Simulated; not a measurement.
A crystal relaxed with r2SCAN+rVV10 has space group Pm (No. 6) and a = 5.674 Å, b = 5.609 Å, c = 5.740 Å, β = 92.0°.

```tsv
atom	site	x	y	z
H	1b	0.9457	0.5000	0.2443
H	2c	0.8046	0.6596	0.0097
H	2c	0.2277	0.6489	0.9733
H	1b	0.1009	0.5000	0.7551
Pb	1a	0.4838	0.0000	0.5071
C	1b	0.9036	0.5000	0.0582
Xx	1b	0.1282	0.5000	0.9322
Cl	1a	0.4347	0.0000	0.0130
Cl	1b	0.4380	0.5000	0.4631
Cl	1a	0.9788	0.0000	0.5657
```

The r2SCAN gap is indirect, 2.80 eV (E to k = (0.427, 0.427, -0.469)), below the direct gap of 2.88 eV at E. The HSE06 gap is indirect, 3.15 eV (E to k = (0.427, 0.427, -0.469)), below the direct gap of 3.24 eV at E. Meshes: r2SCAN 4×4×4, HSE06 4×4×4. r2SCAN's ε∞ is 3.6 along x and y, 3.4 along z.

**Question.** Which element is Xx?
A. N
B. As
C. P
D. Sb

**Answer.** A. Xx is N: H₆PbCNCl₃ (Pm) from a database of computed structures. H is surrounded by 1 C at 1.09 Å; H is surrounded by 1 N at 1.03 Å and 1 Cl at 2.30 Å; H is surrounded by 1 N at 1.02 Å and 1 Cl at 2.59 Å; Pb is surrounded by 6 Cl at 2.82–2.93 Å; C is surrounded by 3 H at 1.09 Å and 1 N at 1.49 Å; N is surrounded by 3 H at 1.02–1.03 Å and 1 C at 1.49 Å; Cl is surrounded by 2 H at 2.30 Å and 2 Pb at 2.84–2.93 Å (further sites aren't listed).

Spin-unpolarised throughout; all numbers are computed.

Spin-orbit coupling is left out; in compounds of Pb, Bi, Tl or Hg it can lower a gap by up to about 1 eV, split its edges or invert the bands.

Where an edge lies off the special points, it is a point of the mesh or the k point where a search put PBE's edge or least direct gap, reused for the other functionals, whose own edges may lie a little apart.

Coordinates of k points refer to the reciprocal vectors of the primitive cell of the runs.

The meshes of the hybrids are coarse, so their gaps aren't converged to the digits shown.

For a response run the program warns that the ground state's bands aren't all converged, so ε∞ carries an extra error.

Timing: 7 timed runs behind this (inputs of 12 atoms) took 24 s to 3.2 min of wall time each (median 85 s), on one NVIDIA H100 GPU, with 2 threads of AMD EPYC 7R13 (Zen 3). For example: PBE band structure, 24 s; r2SCAN single point, 38 s; r2SCAN+rVV10 relaxation, 58 s; HSE06 single point, 2 min. This isn't a like-for-like benchmark. The hosts were shared with other jobs. The program was a development build.
